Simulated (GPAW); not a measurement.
# SiC (P6_3mc) in GPAW: a series of runs, part 3 of 3

GPAW 26.7.0. Earlier steps stand in the parts before.

## 6. Relaxation of cell and atoms, revPBE+D4

run.py reads:

```python
from ase.calculators.mixing import SumCalculator
from ase.filters import FrechetCellFilter
from ase.io import read, write
from ase.optimize import BFGS
from dftd4.ase import DFTD4
from gpaw import GPAW, PW

atoms = read('SiC.cif')

calc = GPAW(mode=PW(800),
            xc='revPBE',
            kpts={'size': (6, 6, 2), 'gamma': True},
            occupations={'name': 'fermi-dirac', 'width': 0.05},
            nbands=32,
            convergence={'density': 1e-05, 'energy': 1e-05},
            maxiter=150,
            txt='gpaw.txt')
atoms.calc = SumCalculator([calc, DFTD4(method='revpbe')])
opt = BFGS(FrechetCellFilter(atoms), trajectory='relax.traj', logfile='-')
done = opt.run(fmax=0.05, steps=100)
calc.write('gs.gpw')
write('result.traj', atoms)
print('Converged:', done)
print('Cell:', atoms.cell.cellpar().round(4))
print('Volume:', round(atoms.get_volume(), 4))
print(atoms.get_scaled_positions().round(5))
```

SiC.cif reads:

```cif
data_SiC
_cell_length_a 3.07569415
_cell_length_b 3.07569415
_cell_length_c 10.07064648
_cell_angle_alpha 90.00000000
_cell_angle_beta 90.00000000
_cell_angle_gamma 120.00000000
_space_group_name_H-M_alt 'P1'
_space_group_name_Hall 'P 1'
_space_group_IT_number 1
loop_
_space_group_symop_operation_xyz
'x,y,z'
loop_
_atom_site_label
_atom_site_type_symbol
_atom_site_symmetry_multiplicity
_atom_site_Wyckoff_symbol
_atom_site_fract_x
_atom_site_fract_y
_atom_site_fract_z
_atom_site_occupancy
Si1 Si 1 a 0.0000000000 0.0000000000 0.1878943800 1
Si2 Si 1 a 0.0000000000 0.0000000000 0.6878943800 1
Si3 Si 1 a 0.3333333333 0.6666666667 0.4378419800 1
Si4 Si 1 a 0.6666666667 0.3333333333 0.9378419800 1
C1 C 1 a 0.0000000000 0.0000000000 0.0004600500 1
C2 C 1 a 0.0000000000 0.0000000000 0.5004600500 1
C3 C 1 a 0.3333333333 0.6666666667 0.2498025900 1
C4 C 1 a 0.6666666667 0.3333333333 0.7498025900 1
```

Potentials or basis: the program's PAW data sets (release 1.2.1) made for this functional, pw.

Run with:

```sh
$ OMP_NUM_THREADS=1 python run.py
```

gpaw.txt:

```text
__  _  _
 | _ |_)|_||  |
 |__||  | ||/\| - 26.7.0

Input parameters:
  mode=PW(ecut=800.0),
  convergence={'density': 1e-05, 'energy': 1e-05},
  kpts=MonkhorstPack(size=(6, 6, 2), gamma=True),
  maxiter=150,
  nbands=32,
  occupations=Occupations(name='fermi-dirac', width=0.05),
  xc=XC(name='revPBE')

Diagonalizing LCAO Hamiltonian
Converting LCAO to pw mode

            Si

            C
       Si

         Si
       C

         C

       Si

       C

Atoms  # Å, Bohr magnetons
|   | symbol |         x |        y |        z |    initial magnetic moments |
|---|--------|-----------|----------|----------|-----------------------------|
| 0 |     Si |  0.000000 | 0.000000 | 1.892218 | ( 0.0000,  0.0000,  0.0000) |
| 1 |     Si |  0.000000 | 0.000000 | 6.927541 | ( 0.0000,  0.0000,  0.0000) |
| 2 |     Si | -0.000000 | 1.775753 | 4.409352 | ( 0.0000,  0.0000,  0.0000) |
| 3 |     Si |  1.537847 | 0.887876 | 9.444675 | ( 0.0000,  0.0000,  0.0000) |
| 4 |      C |  0.000000 | 0.000000 | 0.004633 | ( 0.0000,  0.0000,  0.0000) |
| 5 |      C |  0.000000 | 0.000000 | 5.039956 | ( 0.0000,  0.0000,  0.0000) |
| 6 |      C | -0.000000 | 1.775753 | 2.515674 | ( 0.0000,  0.0000,  0.0000) |
| 7 |      C |  1.537847 | 0.887876 | 7.550997 | ( 0.0000,  0.0000,  0.0000) |

Unit cell  # Å
| periodic |         x |        y |         z |   lengths |     angles |
|----------|-----------|----------|-----------|-----------|------------|
|      yes |  3.075694 | 0.000000 |  0.000000 |  3.075694 |  90.000000 |
|      yes | -1.537847 | 2.663629 |  0.000000 |  3.075694 |  90.000000 |
|      yes |  0.000000 | 0.000000 | 10.070646 | 10.070646 | 120.000000 |

Number of symmetries: 6
Symmetry operations  # r_c * U_cc + t_c -> r_c
|   | kind |            matrix            |
|---|------|------------------------------|
| 0 |  σ   |  1, 1, 0,  0,-1, 0,  0, 0, 1 |
| 1 |  E   |  1, 0, 0,  0, 1, 0,  0, 0, 1 |
| 2 |  C3  |  0, 1, 0, -1,-1, 0,  0, 0, 1 |
| 3 |  σ   |  0,-1, 0, -1, 0, 0,  0, 0, 1 |
| 4 |  σ   | -1, 0, 0,  1, 1, 0,  0, 0, 1 |
| 5 |  C3  | -1,-1, 0,  1, 0, 0,  0, 0, 1 |

BZ-sampling:
  Number of BZ points: 72
  Number of IBZ points: 14

  Monkhorst-Pack size: [6, 6, 2]
  Monkhorst-Pack shift: [0.08333333333333333, 0.08333333333333333, 0.25]

K-points  # in reciprocal-cell coordinates
|     |                                coordinates |     weight |
|-----|--------------------------------------------|------------|
|   0 | (  0.00000000,   0.00000000,   0.00000000) | 0.01388889 |
|   1 | (  0.00000000,   0.00000000,   0.50000000) | 0.01388889 |
|   2 | (  0.16666667,   0.00000000,   0.00000000) | 0.08333333 |
|   3 | (  0.16666667,   0.00000000,   0.50000000) | 0.08333333 |
|   4 | (  0.33333333,  -0.16666667,   0.00000000) | 0.08333333 |
|   5 | (  0.33333333,  -0.16666667,   0.50000000) | 0.08333333 |
|   6 | (  0.33333333,   0.00000000,   0.00000000) | 0.08333333 |
|   7 | (  0.33333333,   0.00000000,   0.50000000) | 0.08333333 |
|   8 | (  0.33333333,   0.33333333,   0.00000000) | 0.02777778 |
|   9 | (  0.33333333,   0.33333333,   0.50000000) | 0.02777778 |
| ... |                                            |            |
|  13 | (  0.50000000,   0.50000000,   0.50000000) | 0.04166667 |
[... 178 lines left out ...]
Forces  # eV/Ang
|        x |        y |        z |
|----------|----------|----------|
|  0.00000 | -0.00000 |  0.00485 |  # Si   0
| -0.00000 |  0.00000 |  0.00485 |  # Si   1
| -0.00000 |  0.00000 | -0.00459 |  # Si   2
|  0.00000 | -0.00000 | -0.00459 |  # Si   3
| -0.00000 |  0.00000 | -0.00358 |  # C    4
|  0.00000 | -0.00000 | -0.00358 |  # C    5
|  0.00000 |  0.00000 |  0.00325 |  # C    6
|  0.00000 | -0.00000 |  0.00325 |  # C    7

Diagonalizing LCAO Hamiltonian
Converting LCAO to pw mode

            Si

            C
       Si

         Si
       C

         C

       Si

       C

Atoms  # Å, Bohr magnetons
|   | symbol |         x |         y |        z |    initial magnetic moments |
|---|--------|-----------|-----------|----------|-----------------------------|
| 0 |     Si | -0.000000 |  0.000000 | 1.891836 | ( 0.0000,  0.0000,  0.0000) |
| 1 |     Si |  0.000000 | -0.000000 | 6.926317 | ( 0.0000,  0.0000,  0.0000) |
| 2 |     Si | -0.000000 |  1.775481 | 4.408595 | ( 0.0000,  0.0000,  0.0000) |
| 3 |     Si |  1.537612 |  0.887741 | 9.443075 | ( 0.0000,  0.0000,  0.0000) |
| 4 |      C |  0.000000 | -0.000000 | 0.004727 | ( 0.0000,  0.0000,  0.0000) |
| 5 |      C | -0.000000 |  0.000000 | 5.039207 | ( 0.0000,  0.0000,  0.0000) |
| 6 |      C | -0.000000 |  1.775481 | 2.515239 | ( 0.0000,  0.0000,  0.0000) |
| 7 |      C |  1.537612 |  0.887741 | 7.549720 | ( 0.0000,  0.0000,  0.0000) |

Unit cell  # Å
| periodic |         x |         y |         z |   lengths |     angles |
|----------|-----------|-----------|-----------|-----------|------------|
|      yes |  3.075224 | -0.000000 |  0.000000 |  3.075224 |  90.000000 |
|      yes | -1.537612 |  2.663222 |  0.000000 |  3.075224 |  90.000000 |
|      yes |  0.000000 |  0.000000 | 10.068960 | 10.068960 | 120.000002 |

Number of symmetries: 2
Symmetry operations  # r_c * U_cc + t_c -> r_c
|   | kind |            matrix            |
|---|------|------------------------------|
| 0 |  E   |  1, 0, 0,  0, 1, 0,  0, 0, 1 |
| 1 |  σ   |  0,-1, 0, -1, 0, 0,  0, 0, 1 |

BZ-sampling:
  Number of BZ points: 72
  Number of IBZ points: 26

  Monkhorst-Pack size: [6, 6, 2]
  Monkhorst-Pack shift: [0.08333333333333333, 0.08333333333333333, 0.25]

K-points  # in reciprocal-cell coordinates
|     |                                coordinates |     weight |
|-----|--------------------------------------------|------------|
|   0 | (  0.00000000,   0.00000000,   0.00000000) | 0.01388889 |
|   1 | (  0.00000000,   0.00000000,   0.50000000) | 0.01388889 |
|   2 | (  0.16666667,  -0.16666667,   0.00000000) | 0.02777778 |
|   3 | (  0.16666667,  -0.16666667,   0.50000000) | 0.02777778 |
|   4 | (  0.16666667,   0.00000000,   0.00000000) | 0.05555556 |
|   5 | (  0.16666667,   0.00000000,   0.50000000) | 0.05555556 |
|   6 | (  0.16666667,   0.16666667,   0.00000000) | 0.02777778 |
|   7 | (  0.16666667,   0.16666667,   0.50000000) | 0.02777778 |
|   8 | (  0.33333333,  -0.33333333,   0.00000000) | 0.02777778 |
[... 181 lines left out ...]
Forces  # eV/Ang
|        x |        y |        z |
|----------|----------|----------|
| -0.00007 |  0.00004 |  0.00755 |  # Si   0
|  0.00007 | -0.00004 |  0.00755 |  # Si   1
|  0.00004 | -0.00002 | -0.00388 |  # Si   2
| -0.00004 |  0.00002 | -0.00388 |  # Si   3
|  0.00007 | -0.00004 | -0.00700 |  # C    4
| -0.00007 |  0.00004 | -0.00700 |  # C    5
|  0.00015 | -0.00009 |  0.00326 |  # C    6
| -0.00015 |  0.00009 |  0.00326 |  # C    7

Interpolating wave functions to new cell

            Si

            C
       Si

       C Si

         C

       Si

       C

Atoms  # Å, Bohr magnetons
|   | symbol |         x |         y |        z |    initial magnetic moments |
|---|--------|-----------|-----------|----------|-----------------------------|
| 0 |     Si | -0.000013 |  0.000007 | 1.887686 | ( 0.0000,  0.0000,  0.0000) |
| 1 |     Si |  0.000013 | -0.000007 | 6.912075 | ( 0.0000,  0.0000,  0.0000) |
| 2 |     Si |  0.000006 |  1.772210 | 4.399638 | ( 0.0000,  0.0000,  0.0000) |
| 3 |     Si |  1.534776 |  0.886111 | 9.424027 | ( 0.0000,  0.0000,  0.0000) |
| 4 |      C |  0.000012 | -0.000007 | 0.005342 | ( 0.0000,  0.0000,  0.0000) |
| 5 |      C | -0.000012 |  0.000007 | 5.029731 | ( 0.0000,  0.0000,  0.0000) |
| 6 |      C |  0.000026 |  1.772199 | 2.510038 | ( 0.0000,  0.0000,  0.0000) |
| 7 |      C |  1.534757 |  0.886122 | 7.534427 | ( 0.0000,  0.0000,  0.0000) |

Unit cell  # Å
| periodic |         x |         y |         z |   lengths |     angles |
|----------|-----------|-----------|-----------|-----------|------------|
|      yes |  3.069569 | -0.000002 | -0.000000 |  3.069569 |  90.000000 |
|      yes | -1.534786 |  2.658324 |  0.000000 |  3.069569 |  90.000000 |
|      yes | -0.000000 |  0.000000 | 10.048777 | 10.048777 | 120.000083 |

Number of symmetries: 2
Symmetry operations  # r_c * U_cc + t_c -> r_c
|   | kind |            matrix            |
|---|------|------------------------------|
| 0 |  E   |  1, 0, 0,  0, 1, 0,  0, 0, 1 |
| 1 |  σ   |  0,-1, 0, -1, 0, 0,  0, 0, 1 |

BZ-sampling:
  Number of BZ points: 72
  Number of IBZ points: 26

  Monkhorst-Pack size: [6, 6, 2]
  Monkhorst-Pack shift: [0.08333333333333333, 0.08333333333333333, 0.25]

K-points  # in reciprocal-cell coordinates
|     |                                coordinates |     weight |
|-----|--------------------------------------------|------------|
|   0 | (  0.00000000,   0.00000000,   0.00000000) | 0.01388889 |
|   1 | (  0.00000000,   0.00000000,   0.50000000) | 0.01388889 |
|   2 | (  0.16666667,  -0.16666667,   0.00000000) | 0.02777778 |
|   3 | (  0.16666667,  -0.16666667,   0.50000000) | 0.02777778 |
|   4 | (  0.16666667,   0.00000000,   0.00000000) | 0.05555556 |
|   5 | (  0.16666667,   0.00000000,   0.50000000) | 0.05555556 |
|   6 | (  0.16666667,   0.16666667,   0.00000000) | 0.02777778 |
|   7 | (  0.16666667,   0.16666667,   0.50000000) | 0.02777778 |
|   8 | (  0.33333333,  -0.33333333,   0.00000000) | 0.02777778 |
[... 179 lines left out ...]
Forces  # eV/Ang
|        x |        y |        z |
|----------|----------|----------|
|  0.00072 | -0.00041 |  0.02457 |  # Si   0
| -0.00072 |  0.00041 |  0.02485 |  # Si   1
| -0.00029 |  0.00017 |  0.00019 |  # Si   2
|  0.00029 | -0.00017 |  0.00019 |  # Si   3
| -0.00035 |  0.00020 | -0.03077 |  # C    4
|  0.00035 | -0.00020 | -0.03083 |  # C    5
| -0.00064 |  0.00037 |  0.00559 |  # C    6
|  0.00064 | -0.00037 |  0.00565 |  # C    7

# Writing to gs.gpw (mode='')
```

What came out:

| Item | Value |
| --- | --- |
| Free energy | -62.3552 eV |
| Relaxed volume | 10.25 Å³/atom |
| Relaxed cell | a = 3.070 Å, b = 3.070 Å, c = 10.049 Å, α = 90.00°, β = 90.00°, γ = 120.00° |
| Space group after relaxing (to 0.05 Å) | P6_3mc (No. 186) |
| Energy gained by relaxing | 0.2 meV/atom |
| Ionic steps | 3 |
| Pressure after relaxing | 0.0 GPa |
| Largest force after relaxing | 0.020 eV/Å |
| Band gap on the k mesh | 2.22 eV, indirect (least direct gap 3.35 eV) |
| Dispersion energy per atom | -0.652 eV |

Forces in eV/Å, atoms in the order of the input:
```
Si   0.001  0.000  0.015
Si  -0.001  0.000  0.015
Si   0.000  0.000  0.003
Si   0.000  0.000  0.003
C    0.000  0.000 -0.020
C    0.000  0.000 -0.020
C   -0.001  0.000  0.002
C    0.001  0.000  0.002
```

The path:
| step | energy change (eV) | largest force (eV/Å) | pressure (GPa) | volume (Å³) |
| --- | --- | --- | --- | --- |
| 1 | 0.0000 | 0.0067 | -1.37 | 82.50 |
| 2 | -0.0003 | 0.0033 | -1.27 | 82.46 |
| 3 | -0.0015 | 0.0199 | -0.02 | 82.00 |

Final structure:
```
Si C
1.0
     3.06957    0.00000    0.00000
    -1.53479    2.65832    0.00000
     0.00000    0.00000   10.04878
Si C
4 4
Cartesian
  0.0000 0.0000 1.8877
  0.0000 0.0000 6.9121
  0.0000 1.7722 4.3996
  1.5348 0.8861 9.4240
  0.0000 0.0000 0.0053
  0.0000 0.0000 5.0297
  0.0000 1.7722 2.5100
  1.5348 0.8861 7.5344
```

Levels at points of the mesh, in eV from the valence-band top:
| k point | band 14 | band 15 | band 16 | band 17 | band 18 | band 19 |
| --- | --- | --- | --- | --- | --- | --- |
| (0.00, 0.00, 0.00) | -0.06 | 0.00 | 0.00 | 5.19 | 5.77 | 6.41 |
| (0.00, 0.00, 0.50) | -0.21 | -0.21 | -0.21 | 5.40 | 5.40 | 6.87 |
| (0.50, 0.00, 0.00) | -2.24 | -1.59 | -1.13 | 2.22 | 2.36 | 4.27 |
| (0.50, 0.00, 0.50) | -2.52 | -1.56 | -1.56 | 2.65 | 2.65 | 4.25 |
| (0.50, 0.50, 0.00) | -2.24 | -1.59 | -1.13 | 2.22 | 2.36 | 4.27 |
| (0.50, 0.50, 0.50) | -2.52 | -1.56 | -1.56 | 2.65 | 2.65 | 4.25 |

Caveat: the k mesh is coarse; the real-space grid changes only in steps as the cell moves.

## 7. Summary

```csv
task,level,potentials or basis,cell,k mesh,cutoff (eV),smearing,maxiter,eigensolver,optimizer,fmax,max steps,gap on the mesh (eV),pressure (GPa),largest force (eV/Å)
single point,PBE,"PAW data sets generated in the run's folder for this functional, pw","atoms moved at random, drawn with an rms of 0.05 Å",7 × 7 × 2,600,fermi-dirac 0.01 eV,150,-,-,-,-,2.00,5.8,2.09
single point,LDA,"the program's PAW data sets (release 1.2.1) made for this functional, pw",as given,8 × 8 × 2,650,fermi-dirac 0.05 eV,80,-,-,-,-,2.17,-2.5,0.01
electron localisation function,TPSS,"GPAW PAW data sets (gpaw-data 1.2.1), pw",as given,7 × 7 × 2,800,fermi-dirac 0.05 eV,150,davidson,-,-,-,2.40,3.4,0.01
relaxation of cell and atoms,revPBE+D4,"the program's PAW data sets (release 1.2.1) made for this functional, pw",relaxed,6 × 6 × 2,800,fermi-dirac 0.05 eV,150,-,BFGS,0.05 eV/Å,100,2.22,0.0,0.02
```

Alike in all rows: no spin polarisation.

Caveats: the cutoff is short for stress and forces, so pressures can be off by a GPa or more (some runs); an odd mesh through Γ misses points on the zone boundary, where band edges often lie (some runs); the PAW data sets were made with another functional, which shifts forces and pressure a little (some runs); the real-space grid changes only in steps as the cell moves (some runs).

Absolute energies hang on the potentials; compare differences alone.
